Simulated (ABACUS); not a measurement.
# GaAs (F-43m) in ABACUS: a series of runs

Runs on GaAs. Level: PBE. Tasks: equation of state.

Program: ABACUS 3.10.1. These are calculated values, not measurements. Logs are shortened: lines on timing, memory, paths and dates and some standing lists are left out, and cuts for length are marked.

**1. The crystal as given**

It takes space group F-43m (No. 216, cubic). The conventional cell has a = 5.654 Å, b = 5.654 Å, c = 5.654 Å, α = 90.00°, β = 90.00°, γ = 90.00°. As (site symmetry -43m) is surrounded by 4 Ga at 2.45 Å. Ga (site symmetry -43m) has 4 As at 2.45 Å as nearest neighbours.

**2. Equation of state, PBE, 21.23 Å³/atom (volume scaled by 0.94)**

INPUT

```
INPUT_PARAMETERS
suffix              GaAs
calculation         scf
basis_type          lcao
pseudo_dir          ./
orbital_dir         ./
symmetry            1
dft_functional      pbe
ecutwfc             100
pseudo_rcut         10
nspin               1
nbands              18
ks_solver           genelpa
smearing_method     fd
smearing_sigma      0.00367493
scf_thr             1e-07
scf_nmax            100
mixing_type         broyden
mixing_beta         0.7
cal_force           1
cal_stress          1
out_mul             1
```

STRU

```
ATOMIC_SPECIES
As 74.9216 As.upf
Ga 69.7230 Ga.upf

NUMERICAL_ORBITAL
As_confined-atom_7au_1s1p1d.orb
Ga_confined-atom_8au_1s1p1d.orb

LATTICE_CONSTANT
1.8897261246

LATTICE_VECTORS
0.0000000000 2.7691429914 2.7691429914
2.7691429914 0.0000000000 2.7691429914
2.7691429914 2.7691429914 0.0000000000

ATOMIC_POSITIONS
Direct

As
0.0
1
0.7500000000 0.7500000000 0.7500000000 1 1 1

Ga
0.0
1
0.0000000000 0.0000000000 0.0000000000 1 1 1
```

KPT

```
K_POINTS
0
Gamma
7 7 7 0 0 0
```

Potentials or basis: PseudoDojo NC SR 0.5 PBE standard, SZ LCAO (the cutoffs set its grid).

The run is started by

```
$ OMP_NUM_THREADS=1 mpirun -np 4 abacus > log
```

running log:

```text
ABACUS v3.10.1

               Atomic-orbital Based Ab-initio Computation at UStc

 ------------------------------------------------------------------------------------

 READING GENERAL INFORMATION
                           global_out_dir = OUT.GaAs/
                           global_in_card = INPUT
                               pseudo_dir = ./
                              orbital_dir = ./
                                    DSIZE = 4
                                    GSIZE = 1

 READING UNITCELL INFORMATION
                                    ntype = 2
                  lattice constant (Bohr) = 1.88973
              lattice constant (Angstrom) = 1

 READING ATOM TYPE 1
                               atom label = As
                      L=0, number of zeta = 1
                      L=1, number of zeta = 1
                      L=2, number of zeta = 1
             number of atom for this type = 1

 READING ATOM TYPE 2
                               atom label = Ga
                      L=0, number of zeta = 1
                      L=1, number of zeta = 1
                      L=2, number of zeta = 1
             number of atom for this type = 1

                        TOTAL ATOM NUMBER = 2
DIRECT COORDINATES
    atom                   x                   y                   z     mag                  vx                  vy                  vz
taud_As1            0.7500000000        0.7500000000        0.7500000000  0.0000        0.0000000000        0.0000000000        0.0000000000
taud_Ga1            0.0000000000        0.0000000000        0.0000000000  0.0000        0.0000000000        0.0000000000        0.0000000000

                          Volume (Bohr^3) = 286.591
                             Volume (A^3) = 42.4684

 Lattice vectors: (Cartesian coordinate: in unit of a_0)
                   +0            +2.76914            +2.76914
             +2.76914                  +0            +2.76914
             +2.76914            +2.76914                  +0
 Reciprocal vectors: (Cartesian coordinate: in unit of 2 pi/a_0)
            -0.180561           +0.180561           +0.180561
            +0.180561           -0.180561           +0.180561
            +0.180561           +0.180561           -0.180561
 The esolver type has been set to : ksdft_lcao

                PAO radial cut off (Bohr) = 10

 Read in pseudopotential file is As.upf
                     pseudopotential type = NC
          exchange-correlation functional = PBE
                 nonlocal core correction = 1
                        valence electrons = 15
                                     lmax = 2
                           number of zeta = 3
                     number of projectors = 6
                           L of projector = 0
[... 5 lines left out ...]
                PAO radial cut off (Bohr) = 10

 Read in pseudopotential file is Ga.upf
                     pseudopotential type = NC
          exchange-correlation functional = PBE
                 nonlocal core correction = 1
                        valence electrons = 13
                                     lmax = 2
                           number of zeta = 3
                     number of projectors = 6
                           L of projector = 0
                           L of projector = 0
                           L of projector = 1
                           L of projector = 1
                           L of projector = 2
                           L of projector = 2
     initial pseudo atomic orbital number = 18

 SETUP THE ELECTRONS NUMBER
            electron number of element As = 15
      total electron number of element As = 15
            electron number of element Ga = 13
      total electron number of element Ga = 13
            AUTOSET number of electrons:  = 28
                           occupied bands = 14
                                   NLOCAL = 18
                                   NBANDS = 18
                                   NBANDS = 18
                                   NLOCAL = 18

%%%%%%%%%%%%%%%%%%%%%%%%%%%%%%%%%%%%%%%%%%%%%%%%%%%%%%%%%%%%%%%%%%%%%%%%%%%%%%%%%%%%%%%%%%%%%%%%%%%%%%%%%%
 Warning: the number of valence electrons in pseudopotential > 5 for As: [Ar] 3d10 4s2 4p3
 Warning: the number of valence electrons in pseudopotential > 3 for Ga: [Ar] 3d10 4s2 4p1
 Pseudopotentials with additional electrons can yield (more) accurate outcomes, but may be less efficient.
 If you're confident that your chosen pseudopotential is appropriate, you can safely ignore this warning.
%%%%%%%%%%%%%%%%%%%%%%%%%%%%%%%%%%%%%%%%%%%%%%%%%%%%%%%%%%%%%%%%%%%%%%%%%%%%%%%%%%%%%%%%%%%%%%%%%%%%%%%%%%

 SETUP THE PLANE WAVE BASIS
 energy cutoff for charge/potential (unit:Ry) = 400
            fft grid for charge/potential = [ 48, 48, 48 ]
                        fft grid division = [ 4, 4, 4 ]
        big fft grid for charge/potential = [ 12, 12, 12 ]
                                     nbxx = 432
                                     nrxx = 27648

 SETUP PLANE WAVES FOR CHARGE/POTENTIAL
                    number of plane waves = 38781
                         number of sticks = 1507

 PARALLEL PW FOR CHARGE/POTENTIAL
     PROC   COLUMNS(POT)             PW
        1            377           9697
        2            376           9693
        3            377           9695
        4            377           9696
 --------------- sum -------------------
        4           1507          38781
                            number of |g| = 372
[... 30 lines left out ...]
                                  BRAVAIS = FACE CENTERED CUBIC
                       LATTICE CONSTANT A = 5.53829
Original cell was already a primitive cell.
                        ROTATION MATRICES = 48
              PURE POINT GROUP OPERATIONS = 24
                   SPACE GROUP OPERATIONS = 24
                                       C2 = 3
                                       C3 = 8
                                       C4 = 0
                                       C6 = 0
                                       S1 = 6
                                       S3 = 0
                                       S4 = 6
                                       S6 = 0
                              POINT GROUP = T_d
                                       C2 = 3
                                       C3 = 8
                                       C4 = 0
                                       C6 = 0
                                       S1 = 6
                                       S3 = 0
                                       S4 = 6
                                       S6 = 0
               POINT GROUP IN SPACE GROUP = T_d

 SETUP K-POINTS
                                    nspin = 1
                   Input type of k points = Monkhorst-Pack(Gamma)
                                   nkstot = 343
                       right hand lattice = 1
(for reciprocal lattice: )
                             BRAVAIS TYPE = 2
                     BRAVAIS LATTICE NAME = 02. Cubic I (body-centered)
                                    ibrav = 2
                       right hand lattice = 1
(for k-lattice: )
                             BRAVAIS TYPE = 2
                     BRAVAIS LATTICE NAME = 02. Cubic I (body-centered)
                                    ibrav = 2
                       right hand lattice = 1
                        ROTATION MATRICES = 48
                               nkstot_ibz = 20
K-POINTS REDUCTION ACCORDING TO SYMMETRY
     IBZ    DIRECT_X    DIRECT_Y    DIRECT_Z  WEIGHT  ibz2bz
       1  0.00000000  0.00000000  0.00000000  0.0029       0
       2  0.14285714  0.14285714  0.14285714  0.0233       1
       3  0.28571429  0.28571429  0.28571429  0.0233       2
       4  0.42857143  0.42857143  0.42857143  0.0233       3
       5  0.14285714  0.14285714  0.00000000  0.0175       8
       6  0.28571429  0.14285714  0.28571429  0.0700       9
[... 12 lines left out ...]
      19 -0.42857143  0.42857143  0.14285714  0.0700      74
      20 -0.28571429  0.42857143  0.28571429  0.0700      75

                               nkstot now = 20
[... K-POINTS DIRECT COORDINATES: 20 rows ...]

           k-point number in this process = 20
       minimum distributed K point number = 20
[... stars of the k points ...]

[... K-POINTS CARTESIAN COORDINATES: 20 rows ...]

[... K-POINTS DIRECT COORDINATES: 20 rows ...]

 SETUP PLANE WAVES FOR WAVE FUNCTIONS
     energy cutoff for wavefunc (unit:Ry) = 100
              fft grid for wave functions = [ 48, 48, 48 ]
                    number of plane waves = 6183
                         number of sticks = 439

 PARALLEL PW FOR WAVE FUNCTIONS
     PROC   COLUMNS(POT)             PW
        1            110           1546
        2            109           1546
        3            110           1545
        4            110           1546
 --------------- sum -------------------
        4            439           6183

 SET NONLOCAL PSEUDOPOTENTIAL PROJECTORS
 SET NONLOCAL PSEUDOPOTENTIAL PROJECTORS
 max number of nonlocal projetors among all species is 6

 -------------------------------------------
 SELF-CONSISTENT
 -------------------------------------------

 SETUP SEARCHING RADIUS FOR PROGRAM TO SEARCH ADJACENT ATOMS
                  longest orb rcut (Bohr) = 8
   longest nonlocal projector rcut (Bohr) = 1.94
                     search radius (Bohr) = 19.9
              searching radius is (Bohr)) = 19.9
         searching radius unit is (Bohr)) = 1.89
                         PeriodicBoundary = 1
                        Radius(unit:lat0) = 10.5
                                   glayer = [ 5, 5, 5 ]
                             glayer_minus = [ 4, 4, 4 ]

Find the coordinate range of the input atom(unit:lat0).
                                  min_tau = [ -22.2, -22.2, -22.2 ]
                                  max_tau = [ 26.3, 26.3, 26.3 ]
                                BoxNumber = [ 9, 9, 9 ]

 SETUP EXTENDED REAL SPACE GRID FOR GRID INTEGRATION
                          real space grid = [ 48, 48, 48 ]
                 big cell numbers in grid = [ 12, 12, 12 ]
             meshcell numbers in big cell = [ 4, 4, 4 ]
                        extended fft grid = [ 16, 16, 16 ]
                dimension of extened grid = [ 45, 45, 45 ]
                            UnitCellTotal = 125
              Atom number in sub-FFT-grid = 2
    Local orbitals number in sub-FFT-grid = 18
                                ParaV.nnr = 5959
                                 init_chg = atomic

 LCAO ALGORITHM --------------- ION=   1  ELEC=   1--------------------------------

 Density error is 0.0270544592411
----------------------------------------------------------
     Energy           Rydberg                 eV
----------------------------------------------------------
 E_KohnSham     -365.0282555960      -4966.4642071067
 E_Harris       -365.1191523254      -4967.7009205548
 E_Fermi        0.7550999984         10.2736625382
----------------------------------------------------------
[... 58 lines left out ...]
 Density error is 6.41242694746e-08
----------------------------------------------------------
     Energy           Rydberg                 eV
----------------------------------------------------------
 E_KohnSham     -365.0326393519      -4966.5238511649
 E_KS(sigma->0) -365.0326393516      -4966.5238511607
 E_Harris       -365.0326391104      -4966.5238478796
 E_band         -20.7370582824       -282.1421523990
 E_one_elec     -184.5538266070      -2510.9836295588
 E_Hartree      111.5059958141       1517.1169042358
 E_xc           -89.4984400630       -1217.6887469685
 E_Ewald        -202.4863684954      -2754.9683788649
 E_entropy(-TS) -0.0000000006        -0.0000000086
 E_descf        0.0000000000         0.0000000000
 E_exx          0.0000000000         0.0000000000
 E_Fermi        0.7632047297         10.3839330639
----------------------------------------------------------

 charge density convergence is achieved
 final etot is -4966.5238512 eV
 EFERMI = 10.383933064 eV

 STATE ENERGY(eV) AND OCCUPATIONS    NSPIN == 1
 1/20 kpoint (Cartesian) = 0.0000 0.0000 0.0000 (1226 pws)
       1       -25.8918     0.00583090
       2       -25.8918     0.00583090
       3       -25.8918     0.00583090
       4       -25.8691     0.00583090
       5       -25.8691     0.00583090
       6       -5.65164     0.00583090
[... 98 lines left out ...]
       5       -25.8687       0.139942
       6       -5.71216       0.139942
[... 10 lines left out ...]
      17        16.7274    1.11606e-56
      18        17.7060    3.52763e-65

[... levels at 14 further k points ...]

 correction force for each atom along direction 1 is -0.00742000
 correction force for each atom along direction 2 is -0.00953452
 correction force for each atom along direction 3 is -0.00869100
------------------------------------------------------------------------------------------
 TOTAL-FORCE (eV/Angstrom)
------------------------------------------------------------------------------------------
                       As1         0.0000000000         0.0000000000         0.0000000000
                       Ga1         0.0000000000         0.0000000000         0.0000000000
------------------------------------------------------------------------------------------

----------------------------------------------------------------
 TOTAL-STRESS (KBAR)
----------------------------------------------------------------
       150.5514539840         0.0000000000        -0.0000000000
        -0.0000000000       150.5514539840        -0.0000000000
        -0.0000000000         0.0000000000       150.5514539840
----------------------------------------------------------------
 TOTAL-PRESSURE: 150.551454 KBAR

 --------------------------------------------
 !FINAL_ETOT_IS -4966.5238511649440625 eV
 --------------------------------------------
```

Run time: 1.4 s. Hardware: 4 MPI ranks of Intel Xeon 6975P-C (Granite Rapids), shared host; peak memory 0.4 GiB.

The run converged, but some of its settings lie outside the range that counts as converged, so its numbers aren't taken as properties of the crystal.

What came out:

| Property | Result |
| --- | --- |
| Free energy | -4966.5239 eV |
| Pressure | 15.1 GPa |
| Band gap on the k mesh | 1.44 eV, direct |
| Mulliken charges | As -0.23; Ga +0.23 e |

Caveat: the atomic orbitals were generated for these runs and aren't a published set; Mulliken charges move with the basis; the basis of atomic orbitals isn't converged, which shifts pressures, moduli and gaps.

**3. Equation of state, PBE, 22.14 Å³/atom (volume scaled by 0.98)**

INPUT is that of step 2.

STRU, as its differences from that of step 2:

```diff
@@ -12,5 +12,5 @@
 LATTICE_VECTORS
-0.0000000000 2.7691429914 2.7691429914
-2.7691429914 0.0000000000 2.7691429914
-2.7691429914 2.7691429914 0.0000000000
+0.0000000000 2.8078772807 2.8078772807
+2.8078772807 0.0000000000 2.8078772807
+2.8078772807 2.8078772807 0.0000000000
```

KPT is that of step 2.

Potentials or basis: PseudoDojo NC SR 0.5 PBE standard, SZ LCAO (the cutoffs set its grid).

The run is started by

```
$ OMP_NUM_THREADS=1 mpirun -np 4 abacus > log
```

Wall time 1.5 s (4 MPI ranks of Intel Xeon 6975P-C (Granite Rapids), shared host); peak memory 0.4 GiB.

The run converged, but some of its settings lie outside the range that counts as converged, so its numbers aren't taken as properties of the crystal.

Results:

```
Free energy            : -4966.6683 eV
Pressure               : 10.7 GPa
Band gap on the k mesh : 1.02 eV, direct
Mulliken charges       : As -0.22; Ga +0.22 e
```

Caveat: the atomic orbitals were generated for these runs and aren't a published set; Mulliken charges move with the basis; the basis of atomic orbitals isn't converged, which shifts pressures, moduli and gaps.

**4. Equation of state, PBE, 23.04 Å³/atom (volume scaled by 1.02)**

INPUT is that of step 3.

STRU, as its differences from that of step 3:

```diff
@@ -12,5 +12,5 @@
 LATTICE_VECTORS
-0.0000000000 2.8078772807 2.8078772807
-2.8078772807 0.0000000000 2.8078772807
-2.8078772807 2.8078772807 0.0000000000
+0.0000000000 2.8455714065 2.8455714065
+2.8455714065 0.0000000000 2.8455714065
+2.8455714065 2.8455714065 0.0000000000
```

KPT is that of step 3.

The run is started by

```
$ OMP_NUM_THREADS=1 mpirun -np 4 abacus > log
```

Run time: 1.6 s. Hardware: 4 MPI ranks of Intel Xeon 6975P-C (Granite Rapids), shared host; peak memory 0.4 GiB.

The run converged, but some of its settings lie outside the range that counts as converged, so its numbers aren't taken as properties of the crystal.

What came out:

```
Free energy            : -4966.7687 eV
Pressure               : 7.2 GPa
Band gap on the k mesh : 0.63 eV, direct
Mulliken charges       : As -0.21; Ga +0.21 e
```

Caveat: the atomic orbitals were generated for these runs and aren't a published set; Mulliken charges move with the basis; the basis of atomic orbitals isn't converged, which shifts pressures, moduli and gaps.

**5. Equation of state, PBE, 23.94 Å³/atom (volume scaled by 1.06)**

INPUT is that of step 4.

STRU, as its differences from that of step 4:

```diff
@@ -12,5 +12,5 @@
 LATTICE_VECTORS
-0.0000000000 2.8455714065 2.8455714065
-2.8455714065 0.0000000000 2.8455714065
-2.8455714065 2.8455714065 0.0000000000
+0.0000000000 2.8822925071 2.8822925071
+2.8822925071 0.0000000000 2.8822925071
+2.8822925071 2.8822925071 0.0000000000
```

KPT is that of step 4.

The run is started by

```
$ OMP_NUM_THREADS=1 mpirun -np 4 abacus > log
```

Run time: 1.5 s. Hardware: 4 MPI ranks of Intel Xeon 6975P-C (Granite Rapids), shared host; peak memory 0.4 GiB.

The run converged, but some of its settings lie outside the range that counts as converged, so its numbers aren't taken as properties of the crystal.

What came out:

```yaml
Free_energy: -4966.8334 eV
Pressure: 4.4 GPa
Band_gap_on_the_k_mesh: 0.28 eV, direct
Mulliken_charges: As -0.20; Ga +0.20 e
```

Caveat: the atomic orbitals were generated for these runs and aren't a published set; Mulliken charges move with the basis; the basis of atomic orbitals isn't converged, which shifts pressures, moduli and gaps.

**6. Equation of state, PBE**

Potentials or basis: PseudoDojo NC SR 0.5 PBE standard, SZ LCAO (the cutoffs set its grid).

No new run: the results of the series are fitted here.

These settings aren't checked as converged: the numbers below hold their error.

Results:

* Equilibrium volume: 25.87 Å³/atom (rough: see the caveat)
* Bulk modulus: 47 GPa (rough)

Caveat: the atomic orbitals were generated for these runs and aren't a published set; the minimum lies near or beyond the end of the volumes run; the basis of atomic orbitals isn't converged, which shifts pressures, moduli and gaps.
